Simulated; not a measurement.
CoGe: a prediction, then the measurements

These are results of an electronic-structure code, DFT PBE, scalar-relativistic, plane waves, PAW, not measurements.

Settings: cutoff 420 eV, Γ-centred mesh 8×8×8 on the computed 8-atom cell, Gaussian smearing of 0.10 eV; no spin polarisation.

Relaxed structure:

```cif
data_structure
_symmetry_space_group_name_H-M 'P2_13'
_symmetry_Int_Tables_number 198
_cell_length_a 4.6348
_cell_length_b 4.6348
_cell_length_c 4.6348
_cell_angle_alpha 90.000
_cell_angle_beta 90.000
_cell_angle_gamma 90.000
_cell_volume 99.56
loop_
_atom_site_label
_atom_site_type_symbol
_atom_site_symmetry_multiplicity
_atom_site_Wyckoff_symbol
_atom_site_fract_x
_atom_site_fract_y
_atom_site_fract_z
_atom_site_occupancy
Co1 Co 4 a 0.63608 0.63608 0.63608 1
Ge1 Ge 4 a 0.33948 0.33948 0.33948 1
```

* Space group: P2_13 (No. 198)
* Volume per atom: 12.45 Å³
* Formation energy from the elements' standard states (uncorrected): -0.194 eV/atom
* Kohn–Sham band gap: none (metal)
* Density of states at the Fermi level: 0.6 states/eV per cell
* Orbital (Löwdin) character within 0.5 eV of the Fermi level: Co 3d 87 %, Ge 4p 9 %
* Bader charge by site (e): Co (4 in the cell) -0.11, Ge (4 in the cell) 0.11

A magnetic start lost its moments in a first run, so spin was left out; other magnetic orders weren't tried.

**Against measurements.**

Against the measured lattice constant a of CoGe, 4.631 Å (powder; quoted in “Possible quadrupole-order-driven commensurate-incommensurate phase transition in B20 CoGe”, 2022, arxiv:2204.08638), the calculated 4.635 Å is off by +0.1 %. The calculation is for 0 K without zero-point motion.

It was relaxed from a Materials Project cell. Löwdin shares on free-atom orbitals overweight diffuse shells.

Wall time of the runs with 8 atoms in the input, where recorded: PBE cell relaxation, 3.8 min; PBE single point (2 runs), 69 s to 8.3 min each. They ran on one thread of Intel Xeon at 2.5 GHz (Skylake/Cascade Lake). Launch command: `dft run input.yaml --threads 1 --pin off --max-ram 2560MiB --backend cpu --events-out ev --progress --plain --runs-dir out`. This isn't a like-for-like benchmark. The hosts were shared with other jobs. The program was a development build.
